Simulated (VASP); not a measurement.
# SiRu (Pm-3m) in VASP: a series of runs

One crystal, SiRu, is run at these levels: LDA; tasks: single point.

Program: VASP 6.6.1. These are calculated values, not measurements. Logs are shortened: lines on timing, memory, paths and dates and some standing lists are left out, and cuts for length are marked.

**1. The structure**

The structure is cubic, space group Pm-3m (No. 221). Conventional cell: a = 2.916 Å, b = 2.916 Å, c = 2.916 Å, α = 90.00°, β = 90.00°, γ = 90.00°. Si (site symmetry m-3m) has 8 Ru at 2.53 Å as nearest neighbours. Around Ru (site symmetry m-3m) lie 8 Si at 2.53 Å.

The cell comes from a database or a generator and needn't be the stable form of this composition.

**2. Single point, LDA**

The input, INCAR:

```
  PREC = Accurate
  ENCUT = 520
  EDIFF = 1E-7
  ISMEAR = 0
  SIGMA = 0.15
  LREAL = False
  LASPH = True
  NELM = 100
  ALGO = Normal
  ISIF = 2
  LWAVE = False
  LCHARG = False
  NBANDS = 16
```

The input, KPOINTS:

```
regular mesh
0
Gamma
  18 18 18
```

The input, POSCAR:

```
SiRu
1.0
    2.9161240700      0.0000000000      0.0000000000
    0.0000000000      2.9161240700      0.0000000000
    0.0000000000      0.0000000000      2.9161240700
Si Ru
1 1
Direct
    0.5000000000      0.5000000000      0.5000000000
    0.0000000000      0.0000000000      0.0000000000
```

Potentials or basis: VASP PAW LDA potentials, release 64 (Si, Ru_pv).

Run with:

```
$ cat potpaw_LDA.64/Si/POTCAR potpaw_LDA.64/Ru_pv/POTCAR > POTCAR
$ mpirun -np 1 vasp_std > vasp.out
```

OUTCAR:

```text
PREC = Accurate
   ENCUT = 520
   EDIFF = 1E-7
   ISMEAR = 0
   LREAL = False
   LASPH = True
   NELM = 100
   ISIF = 2

 ion  position               nearest neighbor table
   1  0.500  0.500  0.500-   2 2.53   2 2.53   2 2.53   2 2.53   2 2.53   2 2.53   2 2.53   2 2.53

   2  0.000  0.000  0.000-   1 2.53   1 2.53   1 2.53   1 2.53   1 2.53   1 2.53   1 2.53   1 2.53

  LATTYP: Found a simple cubic cell.
 ALAT       =     2.9161240700

  Lattice vectors:

 A1 = (   2.9161240700,   0.0000000000,   0.0000000000)
 A2 = (   0.0000000000,   2.9161240700,   0.0000000000)
 A3 = (   0.0000000000,   0.0000000000,   2.9161240700)

Analysis of symmetry for initial positions (statically):
=====================================================================
 Subroutine PRICEL returns:
 Original cell was already a primitive cell.

 Routine SETGRP: Setting up the symmetry group for a
 simple cubic supercell.

 Subroutine GETGRP returns: Found 48 space group operations
 (whereof 48 operations were pure point group operations)
 out of a pool of 48 trial point group operations.

The static configuration has the point symmetry O_h .

Analysis of symmetry for dynamics (positions and initial velocities):
=====================================================================
 Subroutine PRICEL returns:
 Original cell was already a primitive cell.

 Routine SETGRP: Setting up the symmetry group for a
 simple cubic supercell.

 Subroutine GETGRP returns: Found 48 space group operations
 (whereof 48 operations were pure point group operations)
 out of a pool of 48 trial point group operations.

The dynamic configuration has the point symmetry O_h .

 Subroutine INISYM returns: Found 48 space group operations
 (whereof 48 operations are pure point group operations),
 and found     1 'primitive' translations

----------------------------------------------------------------------------------------

                                     Primitive cell

  volume of cell :      24.7981

  direct lattice vectors                    reciprocal lattice vectors
     2.916124070  0.000000000  0.000000000     0.342920938  0.000000000  0.000000000
     0.000000000  2.916124070  0.000000000     0.000000000  0.342920938  0.000000000
     0.000000000  0.000000000  2.916124070     0.000000000  0.000000000  0.342920938

  length of vectors
     2.916124070  2.916124070  2.916124070     0.342920938  0.342920938  0.342920938

  position of ions in fractional coordinates (direct lattice)
     0.500000000  0.500000000  0.500000000
     0.000000000  0.000000000  0.000000000

  ion indices of the primitive-cell ions
   primitive index   ion index
                 1           1
                 2           2

----------------------------------------------------------------------------------------

 KPOINTS: regular mesh

Automatic generation of k-mesh.
 Grid dimensions read from file:
 generate k-points for:   18   18   18

 Generating k-lattice:

  Cartesian coordinates                     Fractional coordinates (reciprocal lattice)
     0.019051163  0.000000000  0.000000000     0.055555556  0.000000000  0.000000000
     0.000000000  0.019051163  0.000000000     0.000000000  0.055555556  0.000000000
     0.000000000  0.000000000  0.019051163     0.000000000  0.000000000  0.055555556

  Length of vectors
     0.019051163  0.019051163  0.019051163

  Shift w.r.t. Gamma in fractional coordinates (k-lattice)
     0.000000000  0.000000000  0.000000000

 Subroutine IBZKPT returns following result:
 ===========================================

 Found    220 irreducible k-points:

 Following reciprocal coordinates:
            Coordinates               Weight
  0.000000  0.000000  0.000000      1.000000
  0.055556  0.000000  0.000000      6.000000
  0.111111  0.000000  0.000000      6.000000
  0.166667  0.000000  0.000000      6.000000
  0.222222  0.000000  0.000000      6.000000
  0.277778  0.000000  0.000000      6.000000
[... 16 lines left out ...]
  0.277778  0.111111  0.000000     24.000000
  0.333333  0.111111  0.000000     24.000000
 [... further k-points ...]
   k-points           NKPTS =    220   k-points in BZ     NKDIM =    220   number of bands    NBANDS=     16
   number of dos      NEDOS =    301   number of ions     NIONS =      2
   total plane-waves  NPLWV =  13824
   dimension x,y,z NGX =    24 NGY =   24 NGZ =   24
   dimension x,y,z NGXF=    48 NGYF=   48 NGZF=   48
   ions per type =               1   1
   NGX,Y,Z   is equivalent  to a cutoff of  13.68, 13.68, 13.68 a.u.
   NGXF,Y,Z  is equivalent  to a cutoff of  27.36, 27.36, 27.36 a.u.
 SYSTEM =  unknown system
   PREC   = accura    normal or accurate (medium, high low for compatibility)
   ISTART =      0    job   : 0-new  1-cont  2-samecut
   ICHARG =      2    charge: 1-file 2-atom 10-const
   ISPIN  =      1    spin polarized calculation?
   LNONCOLLINEAR =      F non collinear calculations
   LSORBIT =      F    spin-orbit coupling
   LASPH  =      T    aspherical Exc in radial PAW
   ENCUT  =  520.0 eV  38.22 Ry    6.18 a.u.   5.42  5.42  5.42*2*pi/ulx,y,z
   NELM   =    100;   NELMIN=  2; NELMDL= -5     # of ELM steps
   EDIFF  = 0.1E-06   stopping-criterion for ELM
   LREAL  =      F    real-space projection
   EDIFFG = 0.1E-05   stopping-criterion for IOM
   NSW    =      0    number of steps for IOM
   IBRION =     -1    ionic relax: 0-MD 1-quasi-New 2-CG
   NFREE  =      0    steps in history (QN), initial steepest desc. (CG)
   ISIF   =      2    stress and relaxation
   ISYM   =      2    0-nonsym 1-usesym 2-fastsym
   POTIM  = 0.5000    time-step for ionic-motion
   TEBEG  =    0.0;   TEEND  =   0.0 temperature during run
   PSTRESS=    0.0 pullay stress
   NELECT =      18.0000    total number of electrons
   NUPDOWN=      -1.0000    fix difference up-down
   EMIN   =  10.00;   EMAX   =-10.00  energy-range for DOS
   EFERMI =   0.00;   METHOD = LEGACY
   ISMEAR =     0;   SIGMA  =   0.15  broadening in eV -4-tet -1-fermi 0-gaus
   EFERMI_NEDOS =   21; number of points for ismear=-14 and -15
   IALGO  =     38    algorithm
   IMIX   =      4    mixing-type and parameters
     AMIX     =   0.40;   BMIX     =  1.00
     AMIX_MAG =   1.60;   BMIX_MAG =  1.00
  volume/ion in A,a.u.               =      12.40        83.67
  Fermi-wavevector in a.u.,A,eV,Ry     =   1.471272  2.780301 29.451737  2.164642
  Thomas-Fermi vector in A             =   2.586428
   LORBIT       =      0    0 simple, 1 ext, 2 COOP (PROOUT), +10 PAW based schemes
   GGA     = CA    functional components
   LHFCALC =     F    Hartree Fock is set to
   AEXX    =    0.0000 exact exchange contribution
   IVDW    =     0    specifies the selected vdW correction
   LEPSILON=     F    determine dielectric tensor
   LRPA    =     F    only Hartree local field effects (RPA)
 non-spin polarized calculation
 Gauss-broadening in eV      SIGMA  =   0.15
  energy-cutoff  :      520.00
  volume of cell :       24.80
 maximum number of plane-waves:       691
 NGX is ok and might be reduce to    24
   NGX = 11   NGY = 11   NGZ = 11

 number of electron      18.0000002 magnetization

 Free energy of the ion-electron system (eV)
  ---------------------------------------------------
  ext. energy  EPLUGINS =         0.00000000
  ---------------------------------------------------
  free energy    TOTEN  =       -18.05832577 eV

  energy without entropy =      -18.05553457  energy(sigma->0) =      -18.05693017

 E-fermi :  13.4578     XC(G=0): -13.4191

 val. band max:       13.4134068579   @ k =   0.4444   0.4444   0.2778
 cond. band min:      13.4685801813   @ k =   0.3889   0.3333   0.3333
 fundamental gap:      0.0551733234
 Fermi energy:        13.4578232919

 k-point     1 :       0.0000    0.0000    0.0000
  band No.  band energies     occupation
      1     -29.3128      2.00000
      2     -29.3128      2.00000
      3     -29.3128      2.00000
      4       0.1851      2.00000
      5       8.1859      2.00000
      6       8.1859      2.00000
[... 8 lines left out ...]
     15      23.9207      0.00000
     16      24.7374      0.00000

 k-point     2 :       0.0556    0.0000    0.0000
  band No.  band energies     occupation
      1     -29.3216      2.00000
      2     -29.3120      2.00000
      3     -29.3120      2.00000
      4       0.2458      2.00000
      5       8.1941      2.00000
      6       8.2107      2.00000
[... 8 lines left out ...]
     15      23.9220      0.00000
     16      24.9388      0.00000

 k-point     3 :       0.1111    0.0000    0.0000
  band No.  band energies     occupation
      1     -29.3470      2.00000
      2     -29.3098      2.00000
      3     -29.3098      2.00000
      4       0.4264      2.00000
      5       8.1997      2.00000
      6       8.2833      2.00000
[... 8 lines left out ...]
     15      23.9247      0.00000
     16      25.6257      0.00000

 k-point     4 :       0.1667    0.0000    0.0000
  band No.  band energies     occupation
      1     -29.3856      2.00000
      2     -29.3064      2.00000
      3     -29.3064      2.00000
      4       0.7221      2.00000
      5       8.1461      2.00000
      6       8.3983      2.00000
[... 8 lines left out ...]
     15      23.9278      0.00000
     16      26.8026      0.00000
[... 324 lines left out ...]
 k-point    22 :       0.2222    0.1111    0.0000
  band No.  band energies     occupation
      1     -29.4291      2.00000
      2     -29.3356      2.00000
      3     -29.2992      2.00000
      4       1.3397      2.00000
      5       8.0653      2.00000
      6       8.5738      2.00000
[... 8 lines left out ...]
     15      24.5148      0.00000
     16      27.1076      0.00000

 k-point    23 :       0.2778    0.1111    0.0000
  band No.  band energies     occupation
      1     -29.4787      2.00000
      2     -29.3308      2.00000
      3     -29.2947      2.00000
      4       1.8241      2.00000
      5       7.6545      2.00000
      6       8.7463      2.00000
[... 8 lines left out ...]
     15      24.7824      0.00000
     16      25.9180      0.00000

 k-point    24 :       0.3333    0.1111    0.0000
  band No.  band energies     occupation
      1     -29.5249      2.00000
      2     -29.3264      2.00000
      3     -29.2906      2.00000
      4       2.3871      2.00000
      5       7.0588      2.00000
      6       8.9268      2.00000
[... 8 lines left out ...]
     15      24.7235      0.00000
     16      24.9874      0.00000

 [... further k-points ...]

------------------------ aborting loop because EDIFF is reached ----------------------------------------

  FORCE on cell =-STRESS in cart. coord.  units (eV):
  Direction    XX          YY          ZZ          XY          YZ          ZX
  --------------------------------------------------------------------------------------
  -------------------------------------------------------------------------------------
  Total       -0.8693339     -0.8693339     -0.8693339      0.0000000     -0.0000000      0.0000000
  in kB      -56.1667379    -56.1667379    -56.1667379      0.0000000     -0.0000000      0.0000000
  external PRESSURE =     -56.1667379 kB  Pullay stress =       0.0000000 kB

 VOLUME and BASIS-vectors are now :
 -----------------------------------------------------------------------------
  energy-cutoff  :      520.00
  volume of cell :       24.80
      direct lattice vectors                 reciprocal lattice vectors
     2.916124070  0.000000000  0.000000000     0.342920938  0.000000000  0.000000000
     0.000000000  2.916124070  0.000000000     0.000000000  0.342920938  0.000000000
     0.000000000  0.000000000  2.916124070     0.000000000  0.000000000  0.342920938

 POSITION                                       TOTAL-FORCE (eV/Angst)
 -----------------------------------------------------------------------------------
      1.45806      1.45806      1.45806         0.000000      0.000000      0.000000
      0.00000      0.00000      0.00000         0.000000      0.000000      0.000000
 -----------------------------------------------------------------------------------
    total drift:                                0.000000      0.000000      0.000000

  FREE ENERGIE OF THE ION-ELECTRON SYSTEM (eV)
  ---------------------------------------------------
  free  energy   TOTEN  =       -18.0583257743 eV

  energy  without entropy=      -18.0555345701  energy(sigma->0) =      -18.05693017
```

Run time: 32 s. Hardware: 1 thread of Intel Xeon Platinum 8488C (Sapphire Rapids), shared host; peak memory 0.19 GiB.

What came out:

```
Free energy            : -18.0583 eV
Pressure               : -5.6 GPa
Band gap on the k mesh : none (metal or under the smearing width)
```

**3. Single point, LDA**

The input, INCAR:

```
PREC = Accurate
ENCUT = 520
EDIFF = 1E-6
ISMEAR = 0
SIGMA = 0.15
LREAL = F
LASPH = T
NELM = 100
ALGO = Fast
ISIF = 2
LWAVE = F
LCHARG = F
NBANDS = 16
```

The input, KPOINTS:

```
Automatic mesh
0
Gamma
  16 16 16
```

POSCAR is that of step 2.

Potentials or basis: VASP PAW LDA potentials, release 64 (Si, Ru_pv).

Run with:

```
$ cat potpaw_LDA.64/Si/POTCAR potpaw_LDA.64/Ru_pv/POTCAR > POTCAR
$ mpirun -np 1 vasp_std > vasp.out
```

OUTCAR:

```text
PREC = Accurate
   ENCUT = 520
   EDIFF = 1E-6
   ISMEAR = 0
   LREAL = F
   LASPH = T
   NELM = 100
   ISIF = 2

 ion  position               nearest neighbor table
   1  0.500  0.500  0.500-   2 2.53   2 2.53   2 2.53   2 2.53   2 2.53   2 2.53   2 2.53   2 2.53

   2  0.000  0.000  0.000-   1 2.53   1 2.53   1 2.53   1 2.53   1 2.53   1 2.53   1 2.53   1 2.53

  LATTYP: Found a simple cubic cell.
 ALAT       =     2.9161240700

  Lattice vectors:

 A1 = (   2.9161240700,   0.0000000000,   0.0000000000)
 A2 = (   0.0000000000,   2.9161240700,   0.0000000000)
 A3 = (   0.0000000000,   0.0000000000,   2.9161240700)

Analysis of symmetry for initial positions (statically):
=====================================================================
 Subroutine PRICEL returns:
 Original cell was already a primitive cell.

 Routine SETGRP: Setting up the symmetry group for a
 simple cubic supercell.

 Subroutine GETGRP returns: Found 48 space group operations
 (whereof 48 operations were pure point group operations)
 out of a pool of 48 trial point group operations.

The static configuration has the point symmetry O_h .
[... 163 lines left out ...]

 E-fermi :  13.4565     XC(G=0): -13.4189

 val. band max:       13.4481640391   @ k =   0.4375   0.4375   0.4375
 cond. band min:      13.4698955659   @ k =   0.4375   0.4375   0.2500
 fundamental gap:      0.0217315267
 Fermi energy:        13.4565222165

 k-point     1 :       0.0000    0.0000    0.0000
  band No.  band energies     occupation
      1     -29.3069      2.00000
      2     -29.3069      2.00000
      3     -29.3069      2.00000
      4       0.1841      2.00000
      5       8.1890      2.00000
      6       8.1890      2.00000
[... 433 lines left out ...]
      3     -29.2775      2.00000
      4       3.9656      2.00000
      5       5.3838      2.00000
      6       9.3375      2.00000
[... 8 lines left out ...]
     15      23.5860      0.00000
     16      25.4156      0.00000

 [... further k-points ...]

------------------------ aborting loop because EDIFF is reached ----------------------------------------

  FORCE on cell =-STRESS in cart. coord.  units (eV):
  Direction    XX          YY          ZZ          XY          YZ          ZX
  --------------------------------------------------------------------------------------
  -------------------------------------------------------------------------------------
  Total       -0.8803736     -0.8803736     -0.8803736     -0.0000000     -0.0000000      0.0000000
  in kB      -56.8799995    -56.8799995    -56.8799995     -0.0000000     -0.0000000      0.0000000
  external PRESSURE =     -56.8799995 kB  Pullay stress =       0.0000000 kB

 VOLUME and BASIS-vectors are now :
 -----------------------------------------------------------------------------
  energy-cutoff  :      520.00
  volume of cell :       24.80
      direct lattice vectors                 reciprocal lattice vectors
     2.916124070  0.000000000  0.000000000     0.342920938  0.000000000  0.000000000
     0.000000000  2.916124070  0.000000000     0.000000000  0.342920938  0.000000000
     0.000000000  0.000000000  2.916124070     0.000000000  0.000000000  0.342920938

 POSITION                                       TOTAL-FORCE (eV/Angst)
 -----------------------------------------------------------------------------------
      1.45806      1.45806      1.45806         0.000000      0.000000      0.000000
      0.00000      0.00000      0.00000         0.000000      0.000000      0.000000
 -----------------------------------------------------------------------------------
    total drift:                                0.000000      0.000000      0.000000

  FREE ENERGIE OF THE ION-ELECTRON SYSTEM (eV)
  ---------------------------------------------------
  free  energy   TOTEN  =       -18.0555976197 eV

  energy  without entropy=      -18.0514475636  energy(sigma->0) =      -18.05352259
```

OSZICAR:

```text
N       E                     dE             d eps       ncg     rms          rms(c)
DAV:   1     0.122877114334E+03    0.12288E+03   -0.10016E+04  5280   0.112E+03
DAV:   2    -0.166103027648E+02   -0.13949E+03   -0.13423E+03  6024   0.311E+02
DAV:   3    -0.187780643286E+02   -0.21678E+01   -0.21611E+01  6416   0.402E+01
DAV:   4    -0.187879275839E+02   -0.98633E-02   -0.98611E-02  6544   0.301E+00
DAV:   5    -0.187880280009E+02   -0.10042E-03   -0.10041E-03  6664   0.267E-01    0.170E+01
RMM:   6    -0.181908925098E+02    0.59714E+00   -0.21710E+00  5468   0.116E+01    0.442E+00
RMM:   7    -0.180783398530E+02    0.11255E+00   -0.19547E-01  5401   0.367E+00    0.378E+00
RMM:   8    -0.180555579316E+02    0.22782E-01   -0.42721E-02  5654   0.144E+00    0.291E-01
RMM:   9    -0.180556339636E+02   -0.76032E-04   -0.31580E-03  6163   0.454E-01    0.269E-01
RMM:  10    -0.180556103250E+02    0.23639E-04   -0.40796E-04  6304   0.188E-01    0.119E-01
RMM:  11    -0.180555992019E+02    0.11123E-04   -0.16868E-04  6196   0.126E-01    0.196E-02
RMM:  12    -0.180555971410E+02    0.20609E-05   -0.26019E-05  6375   0.444E-02    0.150E-02
RMM:  13    -0.180555976197E+02   -0.47865E-06   -0.49591E-06  5642   0.183E-02
   1 F= -.18055598E+02 E0= -.18053523E+02  d E =-.415006E-02
```

stdout:

```text
POSCAR found type information on POSCAR SiRu
 POSCAR found :  2 types and       2 ions
 scaLAPACK will be used
 LDA part: xc-table for (Slater(with rela. corr.)+CA(PZ))
 , standard interpolation
 POSCAR, INCAR and KPOINTS ok, starting setup
 FFT: planning ... GRIDC
 FFT: planning ... GRID_SOFT
 FFT: planning ... GRID
 WAVECAR not read
 entering main loop
```

Run time: 25 s. Hardware: 1 thread of Intel Xeon Platinum 8488C (Sapphire Rapids), shared host; peak memory 0.17 GiB.

What came out:

| Quantity | Value |
| --- | --- |
| Free energy | -18.0556 eV |
| Pressure | -5.7 GPa |
| Band gap on the k mesh | none (metal or under the smearing width) |

Levels at points of the mesh, in eV from the Fermi level:
```tsv
k point	band 7	band 8	band 9	band 10	band 11	band 12
(0.00, 0.00, 0.00)	-1.00	-1.00	-1.00	2.51	2.51	2.51
(0.50, 0.00, 0.00)	-3.44	-3.44	-0.65	1.06	5.39	8.73
(0.50, 0.50, 0.00)	-4.31	-2.59	-2.59	0.56	3.19	4.33
(0.50, 0.50, 0.50)	-3.35	0.67	0.67	2.72	2.72	2.72
```
